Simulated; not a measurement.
## CsMgPO4: field gradients at two levels of theory

Cell: an entry of the Crystallography Open Database (COD), its atoms then relaxed with PBE in this cell.

```xyz
28
Lattice="5.5034 0.0000 0.0000 0.0000 8.9550 0.0000 -5.3887 0.0000 9.5813" Properties=species:S:1:pos:R:3 pbc="T T T"
Cs   -1.2710    8.9271    7.5714
Cs   -1.3086    4.4496    6.8005
Cs    1.3857    0.0280    2.0099
Cs    1.4233    4.5055    2.7808
Mg   -1.3798    7.3268    4.0224
Mg    4.1889    2.8493    0.7682
Mg    1.4945    1.6282    5.5589
Mg   -4.0742    6.1057    8.8131
P     4.0803    6.3011    0.8144
P    -1.2712    1.8236    3.9762
P    -3.9656    2.6539    8.7669
P     1.3859    7.1314    5.6051
O    -2.3676    6.8236    9.3832
O    -0.2121    2.3461    4.9888
O     2.4823    2.1314    0.1981
O     0.3268    6.6089    4.5925
O     3.6880    6.7866    2.2295
O    -0.8789    2.3091    2.5612
O    -3.5733    2.1684    7.3518
O     0.9936    6.6459    7.0201
O    -0.0314    6.8693    0.4177
O     2.8404    2.3918    4.3730
O     0.1461    2.0857    9.1636
O    -2.7257    6.5632    5.2083
O     4.1252    4.7613    0.7946
O    -1.3162    0.2838    3.9961
O    -4.0105    4.1937    8.7867
O     1.4308    8.6712    5.5852
```

Sites (sets of like atoms) are named by element and the number of their first atom in this list.

First run. All values are calculated (DFT, PBE, plane waves and PAW, scalar-relativistic, 420 eV cutoff, Γ-centred 4×3×2 k-points, Fermi–Dirac smearing 0.02 eV), not measured.

| site | atom | V_zz (10²¹ V/m²) | η |
| --- | --- | --- | --- |
| Cs | 1 | 2.47 | 0.89 |
| Mg | 5 | 0.47 | 0.30 |
| P | 9 | 0.21 | 0.71 |
| O13 | 13 | 8.88 | 0.08 |
| O17 | 17 | 9.13 | 0.10 |
| O21 | 21 | 8.73 | 0.08 |
| O25 | 25 | 9.25 | 0.02 |

Second run. The same atoms and settings, except that the functional is r2SCAN and the cutoff is 500 eV.

(1) What does the second run give?

Results:

(1) 

```tsv
site	atom	V_zz	η	change of V_zz
Cs	1	2.54	0.89	+0.07
Mg	5	0.47	0.31	0.00
P	9	-0.19	0.99	–
O13	13	9.02	0.06	+0.14
O17	17	9.22	0.10	+0.09
O21	21	8.86	0.06	+0.13
O25	25	9.36	0.02	+0.11
```

The largest change of V_zz along a kept axis is on O13, from 8.88 to 9.02. In per cent, |V_zz| changes by +3 on Cs, +1 to +2 on O (all sites that start above 0.5). On P the largest principal value lies along another axis in the second run, so the two V_zz can't be compared directly.

Without spin–orbit coupling (the program notes it for Cs) the gradients can shift by some per cent, and by up to a factor of two, as the program warns. The database positions were far from equilibrium, so the relaxed structure may not be the compound's real one.
For the second run: The largest force is 0.6 eV/Å, so the atoms aren't at the calculated equilibrium and relaxing them would move these values.

Of two timed runs behind this (inputs of 28 atoms), the shorter took 84 s of wall time and the longer 3.5 min, on one thread of Intel Xeon 6975P-C (Granite Rapids). Launch command: `dft run input.yaml --threads 1 --pin off --max-ram 3072MiB --backend cpu --events-out ev --progress --plain --runs-dir out`. The hosts were shared, and the program was a development build.
